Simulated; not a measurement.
Input and command of a plane-wave DFT calculation:

```yaml
crystal:
  lattice:
    - [3.7678193503, 0.0, 0.0]
    - [-1.8839096751, 3.2630272742, 0.0]
    - [0.0, 0.0, 6.3714823027]
  atoms:
    - { symbol: Mg, position: [0.0, 0.0, 0.0] }
    - { symbol: Br, position: [0.3333333333, 0.6666666667, 0.2336689958] }
    - { symbol: Br, position: [0.6666666667, 0.3333333333, 0.7663310042] }
basis:
  ecutwfc: 420
kpoints:
  mp_grid: { grid: [6, 6, 4] }
hamiltonian:
  xc: pbesol
scf:
  occupations: { method: gaussian, width: 0.02 }
output:
  forces: true
  stress: true
  eigenvalues: true
relax:
  adjacent_minimum: "off"
  f_tol: 0.01
  max_steps: 30
  cell: { stress_tol: 0.1, fix: [volume] }
```

```bash
dft run input.yaml --threads 1 --pin off --max-ram 2560MiB --backend cpu --events-out ev --progress --plain --runs-dir out
```

Processor: Arm Neoverse V1, 1 thread, on a host shared with other jobs.

Q: How long does it run, and how much memory does it take?

A: About 10 s on 1 thread of Arm Neoverse V1, with other jobs on the host, peak memory 0.33 GiB. It solves 16 bands at 24 k points (the mesh reduced by symmetry) with about 1521 plane waves, in 23 SCF iterations over 5 ionic steps.
